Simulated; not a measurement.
# TiCo3 (Pm-3m): further runs, part 2 of 2

Earlier steps stand in the parts before.

## Step 3: Single point, LDA, collinear spin, ferromagnetic start, 10.70 Å³/atom (volume scaled by 0.94)

The moment here breaks from that of the other volumes: this run ended in another magnetic state.

File input.yaml:

```yaml
crystal:
  lattice:
    - [3.4981019942, 0.0, 0.0]
    - [0.0, 3.4981019942, 0.0]
    - [0.0, 0.0, 3.4981019942]
  atoms:
    - { symbol: Co, position: [0.5, 0.5, 0.0], spin: 2.0 }
    - { symbol: Co, position: [0.5, 0.0, 0.5], spin: 2.0 }
    - { symbol: Co, position: [0.0, 0.5, 0.5], spin: 2.0 }
    - { symbol: Ti, position: [0.0, 0.0, 0.0], spin: 1.0 }
hamiltonian:
  xc: lda
  pseudopotentials: { kind: paw }
magnetization:
  spin_polarized: true
kpoints:
  mp_grid: { grid: [8, 8, 8] }
scf:
  occupations: { method: fermi_dirac, width: 0.05 }
output:
  forces: true
  stress: true
  eigenvalues: true
```

Potentials or basis: built-in PAW.

Launch:

```bash
$ dft run input.yaml --threads 2 --pin off --max-ram 5632MiB --backend cpu --events-out ev --progress --plain --runs-dir out
```

The log of the run:

```text
Warning: RAYON_NUM_THREADS=2 ignored (pool sized by the plan → 2); use --threads N
Engine: dft, aarch64-unknown-linux-gnu
Pseudopotentials: kind: paw
Pseudopotential: Co, paw, valence charge 17, recommended cutoff 420 eV (normal), Co.paw
Pseudopotential: Ti, paw, valence charge 12, recommended cutoff 420 eV (normal), Ti.paw
Functional definition: SPW92
  exchange = slater_x
  correlation = pw_c
Crystal: 4 atoms, lattice volume = 42.805 Å³
Basis set: ecut = 420 eV, 847 PW (Γ)
Bands: 42, of which v1, the nominal top of the filled ones, is band 32 counted from 1 (31 counted from 0)
Symmetry: 48 space group operations
[... 56 lines left out ...]
  E_vxc        = -744.205190  (∫ρ·V_xc dr)
  E_paw        = -5357.368335  (= ΣΔE_a)
  E_vpaw       = -1642.967325  (= ΣTr[D̂ρ^β])
  E_aug_tail   = 0.000207  (compensation charges beyond the density's cutoff)
  E_ewald      = -9450.482726
  E_core_change = 1.580702  (= ΣΔE_core)
  E_smearing   = -0.043571  (= −TS)
  E_closure    = -0.000000  (closes the sum)
  Σ components = -17640.031613   (vs F -17640.031613, Δ=0.00e0)
--- Forces (eV/Å), atoms counted from 1 ---
  atom   1  Co     0.00000000    -0.00000000     0.00000000
  atom   2  Co     0.00000000    -0.00000000     0.00000000
  atom   3  Co     0.00000000    -0.00000000    -0.00000000
  atom   4  Ti    -0.00000000     0.00000000     0.00000000
  max |Σ_I F_I| component: 7.66e-28 eV/Å
--- Stress (GPa, compression-positive) ---
       -1.920404      -0.000000       0.000000
       -0.000000      -1.920404      -0.000000
       -0.000000      -0.000000      -1.920404
  P = ⅓ Tr σ = -1.9204 GPa (-19.204 kbar)
--- Band table (eV; the first three rows and the last of 70) ---
  k-point 0 ↑: bands = ["-74.6655", "-74.6029", "-74.6029", "-38.4600", "-38.4600", "-38.4600", "-38.3028", "-38.3028", "-38.3028", "-38.2150", "-38.2150", "-38.2150", "-36.3860", "-12.9857", "-12.9857", "-12.9857", "10.9735", "14.5872", "14.5872", "15.0967", "15.4920", "15.4920", "15.4920", "17.9283", "17.9283", "17.9283", "19.2371", "19.2371", "19.7876", "20.0499", "20.0499", "20.0499", "22.0331", "22.0331", "22.8021", "22.8021", "22.8021", "23.0683", "23.0683", "23.0683", "31.6202", "31.6581"]
  k-point 1 ↑: bands = ["-74.6634", "-74.6050", "-74.6028", "-38.4546", "-38.4546", "-38.4527", "-38.3044", "-38.3044", "-38.3033", "-38.2264", "-38.2188", "-38.2188", "-36.3815", "-12.9994", "-12.9866", "-12.9866", "11.1962", "14.6861", "14.7281", "15.1877", "15.5723", "15.5908", "15.5908", "17.8308", "17.9944", "17.9944", "19.1418", "19.2541", "19.6613", "19.6613", "19.6946", "20.0502", "21.3805", "21.9304", "22.0515", "22.0515", "22.6409", "23.0527", "24.1787", "24.1787", "31.5390", "31.5601"]
  k-point 2 ↑: bands = ["-74.6575", "-74.6108", "-74.6028", "-38.4401", "-38.4401", "-38.4315", "-38.3095", "-38.3095", "-38.3044", "-38.2577", "-38.2280", "-38.2280", "-36.3708", "-13.0322", "-12.9886", "-12.9886", "11.8379", "14.8564", "15.1120", "15.4511", "15.8022", "15.8848", "15.8848", "17.5587", "18.1530", "18.1530", "18.8510", "18.8510", "18.8756", "19.2669", "19.4445", "19.9485", "20.0507", "21.3666", "21.3666", "21.6845", "22.3526", "23.0164", "25.7023", "25.7023", "31.2705", "31.2732"]
  k-point 34 ↓: bands = ["-74.6233", "-74.6233", "-74.6233", "-38.5425", "-38.4338", "-38.4338", "-38.4338", "-38.2300", "-38.2300", "-38.2186", "-38.2186", "-38.2186", "-36.3722", "-13.0389", "-13.0389", "-13.0389", "14.6030", "14.6030", "14.6030", "15.4949", "17.4818", "17.4818", "17.4818", "17.9306", "17.9306", "17.9306", "18.2443", "18.2443", "19.1885", "19.8161", "19.8161", "19.8161", "20.2390", "20.2390", "20.2390", "21.6583", "21.6583", "21.6583", "22.6525", "22.6525", "28.2720", "28.2720"]
```

Wall time 9.3 s (2 threads of Arm Neoverse V2, shared host); peak memory 0.46 GiB.

Results:

| Property | Result |
| --- | --- |
| Free energy | -17640.0316 eV |
| Pressure | -1.9 GPa |
| Band gap on the k mesh | none (metal or under the smearing width) |
| Net moment | 0.00 μB per cell |
| Absolute moment | 0.00 μB per cell |

Caveat: the starting moments collapsed, and a magnetic state may lie lower; the PAW data sets come from PBE, with cores solved anew for the run's functional, which leaves a small shift of forces and pressure; the starting moments weren't kept.

## Step 4: Single point, LDA, collinear spin, ferromagnetic start, 10.93 Å³/atom (volume scaled by 0.96)

Edit input.yaml of step 3 so:

```diff
@@ -2,5 +2,5 @@
   lattice:
-    - [3.4981019942, 0.0, 0.0]
-    - [0.0, 3.4981019942, 0.0]
-    - [0.0, 0.0, 3.4981019942]
+    - [3.522737327, 0.0, 0.0]
+    - [0.0, 3.522737327, 0.0]
+    - [0.0, 0.0, 3.522737327]
   atoms:
```

Launch:

```bash
$ dft run input.yaml --threads 2 --pin off --max-ram 5632MiB --backend cpu --events-out ev --progress --plain --runs-dir out
```

Wall time 10 s (2 threads of Arm Neoverse V2, shared host); peak memory 0.46 GiB.

It converged, with:

* Free energy: -17640.0060 eV
* Pressure: -7.0 GPa
* Band gap on the k mesh: none (metal or under the smearing width)
* Net moment: 0.16 μB per cell
* Absolute moment: 0.21 μB per cell
* Site moments: Co +0.06; Ti -0.02 μB

Caveat: the PAW data sets come from PBE, with cores solved anew for the run's functional, which leaves a small shift of forces and pressure; the starting moments weren't kept.

## Step 5: Single point, LDA, collinear spin, ferromagnetic start, 11.16 Å³/atom (volume scaled by 0.98)

Edit input.yaml of step 4 so:

```diff
@@ -2,5 +2,5 @@
   lattice:
-    - [3.522737327, 0.0, 0.0]
-    - [0.0, 3.522737327, 0.0]
-    - [0.0, 0.0, 3.522737327]
+    - [3.5470328349, 0.0, 0.0]
+    - [0.0, 3.5470328349, 0.0]
+    - [0.0, 0.0, 3.5470328349]
   atoms:
```

Launch:

```bash
$ dft run input.yaml --threads 2 --pin off --max-ram 5632MiB --backend cpu --events-out ev --progress --plain --runs-dir out
```

Run time: 9 s. Hardware: 2 threads of Arm Neoverse V2, shared host; peak memory 0.46 GiB.

Results (log left out):

```yaml
Free_energy: -17639.9535 eV
Pressure: -11.4 GPa
Band_gap_on_the_k_mesh: none (metal or under the smearing width)
Net_moment: 0.45 μB per cell
Absolute_moment: 0.60 μB per cell
Site_moments: Co +0.17; Ti -0.05 μB
```

Caveat: the PAW data sets come from PBE, with cores solved anew for the run's functional, which leaves a small shift of forces and pressure; the starting moments weren't kept.

## Step 6: Single point, LDA, collinear spin, ferromagnetic start, 11.38 Å³/atom

Edit input.yaml of step 5 so:

```diff
@@ -2,5 +2,5 @@
   lattice:
-    - [3.5470328349, 0.0, 0.0]
-    - [0.0, 3.5470328349, 0.0]
-    - [0.0, 0.0, 3.5470328349]
+    - [3.571, 0.0, 0.0]
+    - [0.0, 3.571, 0.0]
+    - [0.0, 0.0, 3.571]
   atoms:
```

Potentials or basis: built-in PAW.

Launch:

```bash
$ dft run input.yaml --threads 2 --pin off --max-ram 5632MiB --backend cpu --events-out ev --progress --plain --runs-dir out
```

It took 9.4 s on 2 threads of Arm Neoverse V2, shared host; peak memory 0.46 GiB.

It converged, with:

| Quantity | Value |
| --- | --- |
| Free energy | -17639.8777 eV |
| Pressure | -15.3 GPa |
| Band gap on the k mesh | none (metal or under the smearing width) |
| Net moment | 0.64 μB per cell |
| Absolute moment | 0.87 μB per cell |
| Site moments | Co +0.25; Ti -0.07 μB |

Caveat: the PAW data sets come from PBE, with cores solved anew for the run's functional, which leaves a small shift of forces and pressure; the starting moments weren't kept.

## Step 7: Single point, LDA, collinear spin, ferromagnetic start, 11.61 Å³/atom (volume scaled by 1.02)

Edit input.yaml of step 6 so:

```diff
@@ -2,5 +2,5 @@
   lattice:
-    - [3.571, 0.0, 0.0]
-    - [0.0, 3.571, 0.0]
-    - [0.0, 0.0, 3.571]
+    - [3.5946496958, 0.0, 0.0]
+    - [0.0, 3.5946496958, 0.0]
+    - [0.0, 0.0, 3.5946496958]
   atoms:
```

Launch:

```bash
$ dft run input.yaml --threads 2 --pin off --max-ram 5632MiB --backend cpu --events-out ev --progress --plain --runs-dir out
```

Run time: 31 s. Hardware: 2 threads of Arm Neoverse V2, shared host; peak memory 0.67 GiB.

It converged, with:

- Free energy: -17639.7809 eV
- Pressure: -18.7 GPa
- Band gap on the k mesh: none (metal or under the smearing width)
- Net moment: 0.80 μB per cell
- Absolute moment: 1.09 μB per cell
- Site moments: Co +0.31; Ti -0.10 μB

Caveat: the PAW data sets come from PBE, with cores solved anew for the run's functional, which leaves a small shift of forces and pressure; the starting moments weren't kept.

## Step 8: Single point, LDA, collinear spin, ferromagnetic start, 11.84 Å³/atom (volume scaled by 1.04)

The moment here breaks from that of the other volumes: this run ended in another magnetic state.

Edit input.yaml of step 7 so:

```diff
@@ -2,5 +2,5 @@
   lattice:
-    - [3.5946496958, 0.0, 0.0]
-    - [0.0, 3.5946496958, 0.0]
-    - [0.0, 0.0, 3.5946496958]
+    - [3.617992231, 0.0, 0.0]
+    - [0.0, 3.617992231, 0.0]
+    - [0.0, 0.0, 3.617992231]
   atoms:
```

Launch:

```bash
$ dft run input.yaml --threads 2 --pin off --max-ram 5632MiB --backend cpu --events-out ev --progress --plain --runs-dir out
```

Run time: 8.5 s. Hardware: 2 threads of Arm Neoverse V2, shared host; peak memory 0.47 GiB.

It converged, with:

```
Free energy            : -17639.6685 eV
Pressure               : -18.5 GPa
Band gap on the k mesh : none (metal or under the smearing width)
Net moment             : 2.45 μB per cell
Absolute moment        : 3.40 μB per cell
Site moments           : Co +0.97; Ti -0.30 μB
```

Caveat: the PAW data sets come from PBE, with cores solved anew for the run's functional, which leaves a small shift of forces and pressure; the starting moments weren't kept.

## Step 9: Single point, LDA, collinear spin, ferromagnetic start, 12.07 Å³/atom (volume scaled by 1.06)

The moment here breaks from that of the other volumes: this run ended in another magnetic state.

Edit input.yaml of step 8 so:

```diff
@@ -2,5 +2,5 @@
   lattice:
-    - [3.617992231, 0.0, 0.0]
-    - [0.0, 3.617992231, 0.0]
-    - [0.0, 0.0, 3.617992231]
+    - [3.6410373889, 0.0, 0.0]
+    - [0.0, 3.6410373889, 0.0]
+    - [0.0, 0.0, 3.6410373889]
   atoms:
@@ -23 +23,5 @@
   eigenvalues: true
+  write_density: true
+  write_potential: true
+  elf: true
+  volumetric_format: npy
```

Potentials or basis: built-in PAW.

Launch:

```bash
$ dft run input.yaml --threads 2 --pin off --max-ram 5632MiB --backend cpu --events-out ev --progress --plain --runs-dir out
```

Run time: 9.8 s. Hardware: 2 threads of Arm Neoverse V2, shared host; peak memory 0.48 GiB.

It converged, with:

```
Free energy            : -17639.5557 eV
Pressure               : -21.1 GPa
Band gap on the k mesh : none (metal or under the smearing width)
Net moment             : 2.57 μB per cell
Absolute moment        : 3.62 μB per cell
Site moments           : Co +1.03; Ti -0.34 μB
```

Caveat: the PAW data sets come from PBE, with cores solved anew for the run's functional, which leaves a small shift of forces and pressure; the starting moments weren't kept.

## Step 10: Equation of state, LDA, collinear spin, ferromagnetic start

No new run: the results of the series are fitted here.

What came out:

- Equilibrium volume: 10.67 Å³/atom (rough: see the caveat)
- Bulk modulus: 333 GPa (rough)

Energy against volume, from the lowest point:
```tsv
volume (Å³/atom)	energy (meV/atom)
10.701	0.00
10.929	6.40
11.157	19.52
11.384	38.48
11.612	62.69
11.840	90.78
12.067	118.97
```

Caveat: the fit is doubtful: noisy points or a state that changes with volume; the minimum lies near or beyond the end of the volumes run.
